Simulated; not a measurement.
Superlattices of relaxed bulk NbN (Fm-3m, 10.81 Å³/atom, gap on the mesh 0.00 eV) and TaN in the same structure; m/n counts planes of the exchanged element, first for NbN. Cell and atoms are relaxed, and the formation energy counts from both relaxed end members.

All numbers below come from DFT PBE, scalar-relativistic, plane waves, PAW.

Settings: cutoff 420 eV, Γ-centred mesh 12×12×6 on the computed 6-atom cell, Gaussian smearing of 0.10 eV; no spin polarisation.

Start (2/1 along [111]):

```
CELL_PARAMETERS angstrom
3.12549 0.00000 0.00000
-1.56275 2.70676 0.00000
0.00000 0.00000 7.65586
ATOMIC_POSITIONS crystal
N 0.00000 0.00000 0.00000
Nb 0.00000 0.00000 0.50000
Nb 0.66667 0.33333 0.16667
N 0.33333 0.66667 0.33333
Ta 0.33333 0.66667 0.83333
N 0.66667 0.33333 0.66667
```

Q: Give the relaxed structure and its energy.

A: The free energy falls by 4 meV/atom.

```
formation energy (meV/atom) : -11.5
volume (Å³/atom)            : 10.81
gap on the mesh (eV)        : 0
```

Relaxed structure:
```xyz
6
Lattice="3.1323 0.0000 0.0000 -1.5661 2.7126 0.0000 0.0000 0.0000 7.6313" Properties=species:S:1:pos:R:3 pbc="T T T"
N     0.0000    0.0000   -0.0480
Nb    0.0000    0.0000    3.8269
Nb    1.5661    0.9042    1.2607
N     0.0000    1.8084    2.5438
Ta    0.0000    1.8084    6.3594
N     1.5661    0.9042    5.1356
```

Spin-orbit coupling is left out, which matters for the bands of heavy elements.

Small energy differences in metals hang on the k mesh (about 10 mJ/m² or 1 to 2 meV/atom on the mesh of the relaxation).

Time: 36 s on 2 threads of Intel(R) Xeon(R) Platinum 8488C (Sapphire Rapids), with other jobs on the host, peak memory 0.56 GiB.